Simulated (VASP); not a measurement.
# NiO2 (C2/m) in VASP: notebook

One crystal, NiO2, is run at these levels: PBEsol+U; tasks: single point.

All numbers are computed with VASP 6.6.1; they aren't measurements. Logs are shortened: lines on timing, memory, paths and dates and some standing lists are left out, and cuts for length are marked.

**1. The crystal as given**

It takes space group C2/m (No. 12, monoclinic). The conventional cell has a = 4.875 Å, b = 2.814 Å, c = 4.802 Å, α = 90.00°, β = 109.55°, γ = 90.00°. Ni (site symmetry 2/m) has 6 O at 1.92 to 1.95 Å as nearest neighbours. O (site symmetry m) has 3 Ni at 1.92 to 1.95 Å as nearest neighbours.

**2. Single point, PBEsol+U, collinear spin, typed start**

File INCAR:

```
SYSTEM = NiO2
PREC = Accurate
ENCUT = 520
EDIFF = 1E-6
ISMEAR = 0
SIGMA = 0.05
LREAL = .FALSE.
LASPH = .TRUE.
NELM = 150
ALGO = Normal
ISIF = 2
LWAVE = .FALSE.
LCHARG = .FALSE.
ISPIN = 2
MAGMOM = 4 0 0
LORBIT = 11
LMAXMIX = 4
LDAU = .TRUE.
LDAUTYPE = 2
LDAUL = 2 -1
LDAUU = 4 0
LDAUJ = 0 0
LDAUPRINT = 1
GGA = PS
NBANDS = 22
```

File KPOINTS:

```
regular mesh
0
G
  8 8 4
  0 0 0
```

File POSCAR:

```
NiO2
1.0
    2.4376995600     -1.4070497400      0.0000000000
    2.4376995600      1.4070497400      0.0000000000
   -1.6073197100      0.0000000000      4.5253091800
Ni O
1 2
Direct
    0.0000000000      0.0000000000      0.0000000000
    0.7380000000      0.7380000000      0.2310000000
    0.2620000000      0.2620000000      0.7690000000
```

Potentials or basis: VASP PAW PBE potentials, release 64 (Ni, O).

Launch:

```console
> cat potpaw_PBE.64/Ni/POTCAR potpaw_PBE.64/O/POTCAR > POTCAR
> mpirun -np 1 vasp_std > vasp.out
```

OUTCAR:

```text
SYSTEM = NiO2
   PREC = Accurate
   ENCUT = 520
   EDIFF = 1E-6
   ISMEAR = 0
   LREAL = .FALSE.
   LASPH = .TRUE.
   NELM = 150
   ISIF = 2
   ISPIN = 2
   LORBIT = 11
   GGA = PS

 ion  position               nearest neighbor table
   1  0.000  0.000  0.000-   2 1.92   2 1.92   3 1.92   3 1.92   2 1.95   3 1.95
   2  0.738  0.738  0.231-   1 1.92   1 1.92   1 1.95
   3  0.262  0.262  0.769-   1 1.92   1 1.92   1 1.95

  LATTYP: Found a base centered monoclinic cell.
 ALAT       =     4.8753991200
 B/A-ratio  =     0.5772039193
 C/A-ratio  =     0.9850025755
 COS(beta)  =    -0.3346992427

  Lattice vectors:

 A1 = (   2.4376995600,  -1.4070497400,   0.0000000000)
 A2 = (   2.4376995600,   1.4070497400,   0.0000000000)
 A3 = (  -1.6073197100,   0.0000000000,   4.5253091800)

Analysis of symmetry for initial positions (statically):
=====================================================================
 Subroutine PRICEL returns:
 Original cell was already a primitive cell.

 Routine SETGRP: Setting up the symmetry group for a
 base centered monoclinic supercell.

 Subroutine GETGRP returns: Found  4 space group operations
 (whereof  4 operations were pure point group operations)
 out of a pool of  4 trial point group operations.

The static configuration has the point symmetry C_2h.

Analysis of symmetry for dynamics (positions and initial velocities):
=====================================================================
 Subroutine PRICEL returns:
 Original cell was already a primitive cell.

 Routine SETGRP: Setting up the symmetry group for a
 base centered monoclinic supercell.

 Subroutine GETGRP returns: Found  4 space group operations
 (whereof  4 operations were pure point group operations)
 out of a pool of  4 trial point group operations.

The dynamic configuration has the point symmetry C_2h.

Analysis of structural, dynamic, and magnetic symmetry:
[... 179 lines left out ...]

  o =  0.5964  v =  0.0000  0.0000  0.0000  0.0000  0.0000  0.0000  0.0000  0.0050  0.8019 -0.5975      0.0000  0.0000  0.0000  0.0000  0.0000  0.0000  0.0000  0.0000  0.0000  0.0000
  o =  0.5965  v =  0.0000  0.0000  0.0050  0.8019 -0.5975  0.0000  0.0000  0.0000  0.0000  0.0000      0.0000  0.0000  0.0000  0.0000  0.0000  0.0000  0.0000  0.0000  0.0000  0.0000
  o =  0.5980  v =  0.0000  0.0000  0.0000  0.0000  0.0000 -0.5819 -0.8132  0.0000  0.0000  0.0000      0.0000  0.0000  0.0000  0.0000  0.0000  0.0000  0.0000  0.0000  0.0000  0.0000
  o =  0.5981  v = -0.5819 -0.8132  0.0000  0.0000  0.0000  0.0000  0.0000  0.0000  0.0000  0.0000      0.0000  0.0000  0.0000  0.0000  0.0000  0.0000  0.0000  0.0000  0.0000  0.0000
  o =  0.9797  v =  0.0000  0.0000  0.0000  0.0000  0.0000  0.0000  0.0000 -0.9940  0.0690  0.0844      0.0000  0.0000  0.0000  0.0000  0.0000  0.0000  0.0000  0.0000  0.0000  0.0000
  o =  0.9797  v =  0.0000  0.0000 -0.9940  0.0695  0.0850  0.0000  0.0000  0.0000  0.0000  0.0000      0.0000  0.0000  0.0000  0.0000  0.0000  0.0000  0.0000  0.0000  0.0000  0.0000
  o =  0.9821  v = -0.8132  0.5819  0.0000  0.0000  0.0000  0.0000  0.0000  0.0000  0.0000  0.0000      0.0000  0.0000  0.0000  0.0000  0.0000  0.0000  0.0000  0.0000  0.0000  0.0000
  o =  0.9822  v =  0.0000  0.0000  0.0000  0.0000  0.0000 -0.8132  0.5819  0.0000  0.0000  0.0000      0.0000  0.0000  0.0000  0.0000  0.0000  0.0000  0.0000  0.0000  0.0000  0.0000
  o =  0.9824  v =  0.0000  0.0000  0.1097  0.5935  0.7974  0.0000  0.0000  0.0000  0.0000  0.0000      0.0000  0.0000  0.0000  0.0000  0.0000  0.0000  0.0000  0.0000  0.0000  0.0000
  o =  0.9824  v =  0.0000  0.0000  0.0000  0.0000  0.0000  0.0000  0.0000  0.1089  0.5935  0.7974      0.0000  0.0000  0.0000  0.0000  0.0000  0.0000  0.0000  0.0000  0.0000  0.0000

 number of electron      21.9999993 magnetization      -0.0001070

 Free energy of the ion-electron system (eV)
  ---------------------------------------------------
  ext. energy  EPLUGINS =         0.00000000
  ---------------------------------------------------
  free energy    TOTEN  =       -16.24097412 eV

  energy without entropy =      -16.24097412  energy(sigma->0) =      -16.24097412

 E-fermi :   2.5356     XC(G=0): -11.2732

 val. band max:        2.1972093312   @ k =   0.1250   0.1250   0.0000
 cond. band min:       3.1615118373   @ k =   0.2500   0.2500   0.5000
 fundamental gap:      0.9643025061
 Fermi energy:         2.5356161082

 spin component 1

 k-point     1 :       0.0000    0.0000    0.0000
  band No.  band energies     occupation
      1     -16.3140      1.00000
      2     -14.3266      1.00000
      3      -3.6258      1.00000
      4      -2.4277      1.00000
      5      -2.3956      1.00000
      6      -0.6525      1.00000
[... 1193 lines left out ...]
     21      25.8871      0.00000
     22      26.7667      0.00000

 [... further k-points ...]
[... 5 lines left out ...]
  --------------------------------------------------------------------------------------
  -------------------------------------------------------------------------------------
  Total       -4.0648998     -3.8197394     -4.3638638      0.0000000      0.0000000      0.4479042
  in kB     -209.7937507   -197.1407649   -225.2235984      0.0000000      0.0000000     23.1168071
  external PRESSURE =    -210.7193714 kB  Pullay stress =       0.0000000 kB

 VOLUME and BASIS-vectors are now :
 -----------------------------------------------------------------------------
  energy-cutoff  :      520.00
  volume of cell :       31.04
      direct lattice vectors                 reciprocal lattice vectors
     2.437699560 -1.407049740  0.000000000     0.205111412 -0.355353465  0.072852396
     2.437699560  1.407049740  0.000000000     0.205111412  0.355353465  0.072852396
    -1.607319710  0.000000000  4.525309180     0.000000000  0.000000000  0.220979376

 POSITION                                       TOTAL-FORCE (eV/Angst)
 -----------------------------------------------------------------------------------
      0.00000      0.00000      0.00000         0.000000      0.000000      0.000000
      3.22675      0.00000      1.04535         0.219193      0.000000     -2.238108
      0.04133      0.00000      3.47996        -0.219193      0.000000      2.238108
 -----------------------------------------------------------------------------------
    total drift:                                0.000000      0.000000     -0.000000

  FREE ENERGIE OF THE ION-ELECTRON SYSTEM (eV)
  ---------------------------------------------------
  free  energy   TOTEN  =       -16.2409741201 eV

  energy  without entropy=      -16.2409741201  energy(sigma->0) =      -16.24097412

 total charge

# of ion       s       p       d       tot
------------------------------------------
    1        0.459   0.687   8.246   9.391
    2        1.592   3.243   0.000   4.835
    3        1.592   3.243   0.000   4.835
--------------------------------------------------
tot          3.642   7.173   8.246  19.061

 magnetization (x)

# of ion       s       p       d       tot
------------------------------------------
    1        0.000   0.000   0.000   0.000
    2        0.000  -0.000   0.000  -0.000
    3        0.000  -0.000   0.000  -0.000
--------------------------------------------------
tot          0.000  -0.000   0.000   0.000
```

It took 4 min on 1 thread of AMD EPYC 7R43 (Zen 3), shared host; peak memory 0.18 GiB.

What came out:

```yaml
Free_energy: -16.2410 eV
Pressure: -21.1 GPa
Largest_force: 2.249 eV/Å
Band_gap_on_the_k_mesh: 0.96 eV, indirect (least direct gap 1.23 eV)
Net_moment: 0.00 μB per cell
Valence_electrons_inside_the_program's_atomic_spheres: Ni 9.39; O 4.83
```

Forces on the atoms (eV/Å):
```
Ni   0.000  0.000  0.000
O    0.219  0.000 -2.238
O   -0.219  0.000  2.238
```

Stress tensor (GPa, compression positive):
```
-20.98   0.00   2.31
  0.00 -19.71   0.00
  2.31   0.00 -22.52
```

Eigenvalues of the final occupation matrices:
```tsv
site	spin	trace	eigenvalues
site 1 d	1	4.14	0.60 0.60 0.98 0.98 0.98
site 1 d	2	4.14	0.60 0.60 0.98 0.98 0.98
```

Caveat: the starting moments collapsed, and a magnetic state may lie lower; the PAW data sets were made with another functional, which shifts forces and pressure a little.

**3. Single point, PBEsol+U, collinear spin, twin_end start**

File INCAR:

```
  PREC = Accurate
  ENCUT = 520
  EDIFF = 1E-6
  ISMEAR = 0
  SIGMA = 0.05
  LREAL = F
  LASPH = T
  NELM = 150
  ALGO = Normal
  ISIF = 2
  LWAVE = F
  LCHARG = F
  ISPIN = 2
  MAGMOM = 2.2 1.09 1.09
  LORBIT = 11
  NUPDOWN = 4.4
  LMAXMIX = 4
  LDAU = T
  LDAUTYPE = 2
  LDAUL = 2 -1
  LDAUU = 4 0
  LDAUJ = 0 0
  LDAUPRINT = 1
  GGA = PS
  NBANDS = 22
```

File KPOINTS:

```
Automatic mesh
0
Gamma
  8 8 4
```

POSCAR is that of step 2.

Potentials or basis: VASP PAW PBE potentials, release 64 (Ni, O).

Launch:

```console
> cat potpaw_PBE.64/Ni/POTCAR potpaw_PBE.64/O/POTCAR > POTCAR
> mpirun -np 1 vasp_std > vasp.out
```

Run time: 30 min. Hardware: 1 thread of AMD EPYC 7R43 (Zen 3), shared host; peak memory 0.18 GiB.

Results (log left out):

```
Free energy                                           : -12.6207 eV
Pressure                                              : 15.9 GPa
Largest force                                         : 0.491 eV/Å
Net moment                                            : 4.40 μB per cell
Site moments                                          : Ni +2.12; O +0.95 μB
Valence electrons inside the program's atomic spheres : Ni 9.33; O 4.84
```

Forces in eV/Å, atoms in the order of the input:
```
Ni   0.000  0.000  0.000
O    0.010  0.000  0.491
O   -0.010  0.000 -0.491
```

Stress tensor (GPa, compression positive):
```
19.46  0.00 -0.06
 0.00 19.28  0.00
-0.06  0.00  8.89
```

Eigenvalues of the final occupation matrices:
```tsv
site	spin	trace	eigenvalues
site 1 d	1	5.13	0.99 0.99 0.99 1.08 1.08
site 1 d	2	3.08	0.16 0.53 0.58 0.90 0.90
```

Caveat: the PAW data sets were made with another functional, which shifts forces and pressure a little; the total moment is fixed, so each spin has its own Fermi level; a cell with one magnetic atom can't hold antiferromagnetic order, which such compounds often take.

**4. Single point, PBEsol+U, collinear spin, zero start**

File INCAR:

```
SYSTEM = NiO2
  PREC = Accurate
  ENCUT = 520
  EDIFF = 1E-6
  ISMEAR = 0
  SIGMA = 0.05
  LREAL = .False.
  LASPH = .True.
  NELM = 150
  ALGO = Normal
  ISIF = 2
  LWAVE = .False.
  LCHARG = .False.
  ISPIN = 2
  MAGMOM = 0 0 0
  LORBIT = 11
  LMAXMIX = 4
  LDAU = .True.
  LDAUTYPE = 2
  LDAUL = 2 -1
  LDAUU = 4 0
  LDAUJ = 0 0
  LDAUPRINT = 1
  GGA = PS
  NBANDS = 22
```

File KPOINTS:

```
regular mesh
0
Gamma
  8 8 4
  0 0 0
```

POSCAR is that of step 3.

Potentials or basis: VASP PAW PBE potentials, release 64 (Ni, O).

Launch:

```console
> cat potpaw_PBE.64/Ni/POTCAR potpaw_PBE.64/O/POTCAR > POTCAR
> mpirun -np 1 vasp_std > vasp.out
```

OUTCAR:

```text
SYSTEM = NiO2
   PREC = Accurate
   ENCUT = 520
   EDIFF = 1E-6
   ISMEAR = 0
   LREAL = .False.
   LASPH = .True.
   NELM = 150
   ISIF = 2
   ISPIN = 2
   LORBIT = 11
   GGA = PS

 ion  position               nearest neighbor table
   1  0.000  0.000  0.000-   2 1.92   2 1.92   3 1.92   3 1.92   2 1.95   3 1.95
   2  0.738  0.738  0.231-   1 1.92   1 1.92   1 1.95
   3  0.262  0.262  0.769-   1 1.92   1 1.92   1 1.95

  LATTYP: Found a base centered monoclinic cell.
 ALAT       =     4.8753991200
 B/A-ratio  =     0.5772039193
 C/A-ratio  =     0.9850025755
 COS(beta)  =    -0.3346992427

  Lattice vectors:

 A1 = (   2.4376995600,  -1.4070497400,   0.0000000000)
 A2 = (   2.4376995600,   1.4070497400,   0.0000000000)
 A3 = (  -1.6073197100,   0.0000000000,   4.5253091800)

Analysis of symmetry for initial positions (statically):
=====================================================================
 Subroutine PRICEL returns:
 Original cell was already a primitive cell.

 Routine SETGRP: Setting up the symmetry group for a
 base centered monoclinic supercell.

 Subroutine GETGRP returns: Found  4 space group operations
 (whereof  4 operations were pure point group operations)
 out of a pool of  4 trial point group operations.

The static configuration has the point symmetry C_2h.

Analysis of symmetry for dynamics (positions and initial velocities):
=====================================================================
 Subroutine PRICEL returns:
 Original cell was already a primitive cell.

 Routine SETGRP: Setting up the symmetry group for a
 base centered monoclinic supercell.

 Subroutine GETGRP returns: Found  4 space group operations
 (whereof  4 operations were pure point group operations)
 out of a pool of  4 trial point group operations.

The dynamic configuration has the point symmetry C_2h.

[... 190 lines left out ...]
  o =  0.9824  v =  0.0000  0.0000  0.1099  0.5934  0.7974  0.0000  0.0000  0.0000  0.0000  0.0000      0.0000  0.0000  0.0000  0.0000  0.0000  0.0000  0.0000  0.0000  0.0000  0.0000

 number of electron      21.9999993 magnetization      -0.0000000

 Free energy of the ion-electron system (eV)
  ---------------------------------------------------
  ext. energy  EPLUGINS =         0.00000000
  ---------------------------------------------------
  free energy    TOTEN  =       -16.24097434 eV

  energy without entropy =      -16.24097434  energy(sigma->0) =      -16.24097434

 E-fermi :   2.5353     XC(G=0): -11.2733

 val. band max:        2.1964645958   @ k =   0.1250   0.1250   0.0000
 cond. band min:       3.1607337533   @ k =   0.2500   0.2500   0.5000
 fundamental gap:      0.9642691574
 Fermi energy:         2.5352921661

 spin component 1

 k-point     1 :       0.0000    0.0000    0.0000
  band No.  band energies     occupation
      1     -16.3146      1.00000
      2     -14.3272      1.00000
      3      -3.6264      1.00000
      4      -2.4285      1.00000
      5      -2.3964      1.00000
      6      -0.6533      1.00000
[... 1193 lines left out ...]
     21      25.8869      0.00000
     22      26.7667      0.00000

 [... further k-points ...]

------------------------ aborting loop because EDIFF is reached ----------------------------------------

  FORCE on cell =-STRESS in cart. coord.  units (eV):
  Direction    XX          YY          ZZ          XY          YZ          ZX
  --------------------------------------------------------------------------------------
  -------------------------------------------------------------------------------------
  Total       -4.0294989     -3.7844395     -4.3248916      0.0000000      0.0000000      0.4479908
  in kB     -207.9666700   -195.3188978   -223.2121976      0.0000000      0.0000000     23.1212759
  external PRESSURE =    -208.8325885 kB  Pullay stress =       0.0000000 kB

 VOLUME and BASIS-vectors are now :
 -----------------------------------------------------------------------------
  energy-cutoff  :      520.00
  volume of cell :       31.04
      direct lattice vectors                 reciprocal lattice vectors
     2.437699560 -1.407049740  0.000000000     0.205111412 -0.355353465  0.072852396
     2.437699560  1.407049740  0.000000000     0.205111412  0.355353465  0.072852396
    -1.607319710  0.000000000  4.525309180     0.000000000  0.000000000  0.220979376

 POSITION                                       TOTAL-FORCE (eV/Angst)
 -----------------------------------------------------------------------------------
      0.00000      0.00000      0.00000        -0.000000      0.000000      0.000000
      3.22675      0.00000      1.04535         0.219184      0.000000     -2.238387
      0.04133      0.00000      3.47996        -0.219184      0.000000      2.238387
 -----------------------------------------------------------------------------------
    total drift:                                0.000000      0.000000     -0.000000

  FREE ENERGIE OF THE ION-ELECTRON SYSTEM (eV)
  ---------------------------------------------------
  free  energy   TOTEN  =       -16.2409743366 eV

  energy  without entropy=      -16.2409743366  energy(sigma->0) =      -16.24097434

 total charge

# of ion       s       p       d       tot
------------------------------------------
    1        0.459   0.687   8.246   9.391
    2        1.592   3.243   0.000   4.835
    3        1.592   3.243   0.000   4.835
--------------------------------------------------
tot          3.642   7.173   8.246  19.061

 magnetization (x)

# of ion       s       p       d       tot
------------------------------------------
    1       -0.000  -0.000   0.000   0.000
    2       -0.000   0.000   0.000  -0.000
    3       -0.000   0.000   0.000  -0.000
--------------------------------------------------
tot         -0.000   0.000   0.000   0.000
```

OSZICAR:

```text
N       E                     dE             d eps       ncg     rms          rms(c)
DAV:   1     0.151088438510E+03    0.15109E+03   -0.10909E+04  7080   0.119E+03
DAV:   2    -0.887290470735E+01   -0.15996E+03   -0.14652E+03  7436   0.285E+02
DAV:   3    -0.212815393240E+02   -0.12409E+02   -0.12221E+02  8098   0.833E+01
DAV:   4    -0.214344354257E+02   -0.15290E+00   -0.15283E+00  7308   0.938E+00
DAV:   5    -0.214370999809E+02   -0.26646E-02   -0.26645E-02  8078   0.122E+00    0.254E+01
DAV:   6    -0.300574697082E+02   -0.86204E+01   -0.28041E+01  8032   0.142E+02    0.450E+01
DAV:   7    -0.162669972838E+02    0.13790E+02   -0.14458E+01  7808   0.776E+01    0.653E+00
DAV:   8    -0.162364779262E+02    0.30519E-01   -0.17826E+00  8714   0.219E+01    0.365E+00
DAV:   9    -0.163428296986E+02   -0.10635E+00   -0.66372E-01  7524   0.243E+01    0.326E+00
DAV:  10    -0.162440652810E+02    0.98764E-01   -0.16122E-01  7486   0.960E+00    0.814E-01
DAV:  11    -0.162409012898E+02    0.31640E-02   -0.27391E-02  8738   0.318E+00    0.265E-01
DAV:  12    -0.162409428715E+02   -0.41582E-04   -0.73836E-03  7192   0.132E+00    0.694E-02
DAV:  13    -0.162409763961E+02   -0.33525E-04   -0.29098E-04  7910   0.139E-01    0.434E-02
DAV:  14    -0.162409745464E+02    0.18498E-05   -0.44098E-05  7696   0.147E-01    0.124E-02
DAV:  15    -0.162409743366E+02    0.20975E-06   -0.47720E-06  7366   0.282E-02
   1 F= -.16240974E+02 E0= -.16240974E+02  d E =-.418329E-23  mag=    -0.0000
```

It took 2.8 min on 1 thread of AMD EPYC 7R43 (Zen 3), shared host; peak memory 0.18 GiB.

Results:

- Free energy: -16.2410 eV
- Pressure: -20.9 GPa
- Largest force: 2.249 eV/Å
- Band gap on the k mesh: 0.96 eV, indirect (least direct gap 1.23 eV)
- Net moment: 0.00 μB per cell
- Valence electrons inside the program's atomic spheres: Ni 9.39; O 4.83

Forces on the atoms (eV/Å):
```
Ni   0.000  0.000  0.000
O    0.219  0.000 -2.238
O   -0.219  0.000  2.238
```

Stress tensor (GPa, compression positive):
```
-20.80   0.00   2.31
  0.00 -19.53   0.00
  2.31   0.00 -22.32
```

Levels at points of the mesh, in eV from the valence-band top:
Spin up:
```
           k point  band 8  band 9  band 10  band 11  band 12  band 13  band 14  band 15
(0.00, 0.00, 0.00)   -1.28   -0.41    -0.34    -0.02     2.10     2.23     7.69    11.28
(0.50, 0.00, 0.00)   -2.27   -1.72    -1.63    -1.50     1.56     1.99    12.60    13.18
(0.50, 0.50, 0.00)   -2.13   -1.86    -1.70    -1.23     1.95     2.25    11.61    12.31
(0.00, 0.00, 0.50)   -1.77   -0.73    -0.52    -0.43     2.15     2.30     9.43    10.53
(0.50, 0.00, 0.50)   -2.21   -1.84    -1.74    -1.27     1.99     2.15    11.68    12.30
(0.50, 0.50, 0.50)   -2.21   -1.67    -1.51    -1.48     1.48     2.09    12.62    13.12
```
Spin down:
```
           k point  band 9  band 10  band 11  band 12  band 13  band 14
(0.00, 0.00, 0.00)   -0.41    -0.34    -0.02     2.10     2.23     7.69
(0.50, 0.00, 0.00)   -1.72    -1.63    -1.50     1.56     1.99    12.60
(0.50, 0.50, 0.00)   -1.86    -1.70    -1.23     1.95     2.25    11.61
(0.00, 0.00, 0.50)   -0.73    -0.52    -0.43     2.15     2.30     9.43
(0.50, 0.00, 0.50)   -1.84    -1.74    -1.27     1.99     2.15    11.68
(0.50, 0.50, 0.50)   -1.67    -1.51    -1.48     1.48     2.09    12.62
```

Eigenvalues of the final occupation matrices:
| site | spin | trace | eigenvalues |
| --- | --- | --- | --- |
| site 1 d | 1 | 4.14 | 0.60 0.60 0.98 0.98 0.98 |
| site 1 d | 2 | 4.14 | 0.60 0.60 0.98 0.98 0.98 |

Caveat: the PAW data sets were made with another functional, which shifts forces and pressure a little. The state reached can hang on the start; a lower one may exist.
